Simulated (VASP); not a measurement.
# CaO, levels at Γ with a hybrid functional: which settings are enough?

CaO, Fm-3m (no. 225), 2 atoms in the cell. LDA0; PAW potentials Ca_sv, O (PBE set). VASP 6.6.1.

Wanted: direct gap at Γ within 0.02 eV; width of the valence levels at Γ within 0.03 eV; pressure within 0.3 GPa.

Exchange at q = 0: default.

POSCAR:
```
CaO
1.0
    0.0000000000      2.4035556960      2.4035556960
    2.4035556960      0.0000000000      2.4035556960
    2.4035556960      2.4035556960      0.0000000000
Ca O
1 1
Direct
    0.0000000000      0.0000000000      0.0000000000
    0.5000000000      0.5000000000      0.5000000000
```

The series start from k mesh: 6 x 6 x 6; ENCUT (eV): 450; PRECFOCK: Fast; NKRED: 1; LMAXFOCK: 4; EDIFF (eV): 1e-6; ALGO: Normal (ACE). Each series keeps the choices made before it, and each single choice may use up half of a tolerance. Times cover all steps of a run.

## k mesh

| k mesh | Direct gap at Γ (eV) | Width of the valence levels at Γ (eV) | Pressure (GPa) |
|---|---|---|---|
| 4 x 4 x 4 | 6.963 | 39.855 | -5.83 |
| 6 x 6 x 6 | 6.933 | 39.869 | -5.76 |
| 8 x 8 x 8 (reference) | 6.924 | 39.873 | -5.74 |

Chosen: 6 x 6 x 6, the loosest value from which every tighter one stays within half of the tolerance.

## ENCUT (eV)

| ENCUT (eV) | Direct gap at Γ (eV) | Width of the valence levels at Γ (eV) | Pressure (GPa) |
|---|---|---|---|
| 300 | 6.970 | 39.792 | -31.61 |
| 350 | 6.940 | 39.851 | -15.79 |
| 400 | 6.941 | 39.856 | -8.42 |
| 450 | 6.933 | 39.869 | -5.76 |
| 520 | 6.931 | 39.871 | -4.90 |
| 600 | 6.932 | 39.870 | -4.99 |
| 700 (reference) | 6.933 | 39.869 | -5.02 |

Chosen: 520.

## PRECFOCK

| PRECFOCK | Direct gap at Γ (eV) | Width of the valence levels at Γ (eV) | Pressure (GPa) | Time (s) |
|---|---|---|---|---|
| Low | 6.931 | 39.871 | -4.89 | 135 |
| Fast | 6.931 | 39.871 | -4.90 | 192 |
| Normal (reference) | 6.931 | 39.870 | -4.89 | 444 |
| Accurate | ran out of time | ran out of time | ran out of time | 1557 |

Chosen: Low, the loosest value from which every tighter one stays within half of the tolerance (runs without a result left aside).

## NKRED

| NKRED | Direct gap at Γ (eV) | Width of the valence levels at Γ (eV) | Pressure (GPa) | Time (s) |
|---|---|---|---|---|
| 2 | 7.034 | 39.807 | -5.19 | 26 |
| EVENONLY | 6.952 | 39.859 | -4.93 | 73 |
| 1 (reference) | 6.931 | 39.871 | -4.89 | 135 |

Chosen: 1; the one before it in the list is off by more than half of the tolerance.

## LMAXFOCK

| LMAXFOCK | Direct gap at Γ (eV) | Width of the valence levels at Γ (eV) | Pressure (GPa) | Time (s) |
|---|---|---|---|---|
| 2 | 6.921 | 39.896 | -4.70 | 118 |
| 4 | 6.931 | 39.871 | -4.89 | 135 |
| 6 (reference) | 6.931 | 39.871 | -4.89 | 150 |

Chosen: 4.

## EDIFF (eV)

| EDIFF (eV) | Direct gap at Γ (eV) | Width of the valence levels at Γ (eV) | Pressure (GPa) | Time (s) |
|---|---|---|---|---|
| 0.0001 | 6.936 | 39.861 | -4.95 | 92 |
| 1e-5 | 6.931 | 39.870 | -4.92 | 117 |
| 1e-6 | 6.931 | 39.871 | -4.89 | 135 |
| 1e-7 (reference) | 6.931 | 39.871 | -4.90 | 158 |

Chosen: 0.0001.

## ALGO

| ALGO | Direct gap at Γ (eV) | Width of the valence levels at Γ (eV) | Pressure (GPa) | Time (s) |
|---|---|---|---|---|
| Normal (ACE) | 6.936 | 39.861 | -4.95 | 92 |
| All | 6.930 | 39.874 | -4.92 | 195 |
| Damped, TIME 0.4 | 6.926 | 39.878 | -5.01 | 136 |
| Normal, LFOCKACE off | 6.935 | 39.861 | -4.95 | 226 |
| Normal, no PBE start | 6.937 | 39.865 | -4.73 | 133 |

Chosen: Normal (ACE); no other choice that stays within half of the tolerance saves 30 % of the time.

All of these runs have EDIFF = 0.0001, as chosen above, so part of the differences may be unfinished self-consistency or another electronic state.

A joint check of all choices isn't shown.

## The input

INCAR.step1:
```
PREC = Accurate
ENCUT = 520
EDIFF = 1E-5
ISMEAR = 0
SIGMA = 0.02
LREAL = F
LASPH = T
GGA_COMPAT = F
ALGO = Normal
NELM = 150
ISIF = 2
LWAVE = T
LCHARG = F
GGA = PE
NBANDS = 15
KPAR = 4
```

INCAR.step2:
```
PREC = Accurate
ENCUT = 520
EDIFF = 1E-4
ISMEAR = 0
SIGMA = 0.02
LREAL = F
LASPH = T
GGA_COMPAT = F
ALGO = Normal
NELM = 150
ISIF = 2
LWAVE = F
LCHARG = F
ISTART = 1
GGA = CA
LHFCALC = T
AEXX = 0.25
NBANDS = 15
PRECFOCK = Low
HFRCUT = 0
KPAR = 4
LMAXFOCK = 4
```

KPOINTS:
```
Automatic mesh
0
Gamma
  6 6 6
  0 0 0
```

Commands (each step's output is kept before the next begins):
```
cat potpaw_PBE.64/Ca_sv/POTCAR potpaw_PBE.64/O/POTCAR > POTCAR
cp INCAR.step1 INCAR
mpirun -np 4 vasp_std > vasp.out
cp INCAR.step2 INCAR
mpirun -np 4 vasp_std > vasp.out
```

The chosen input took VASP 6.6.1 92 s on 4 cores (Intel Xeon Platinum 8259CL @ 2.50GHz (Skylake/Cascade Lake)), a shared host.

## An input that fails: NKRED 5

VASP's message: internal error in FOCK_FCC: number of k-points incorrect 5 216 5 5 If you are not a developer, you should not encounter this problem. Please submit a bug report.

Changes against the starting input:
```
(step 2)
+ NKRED = 5
```
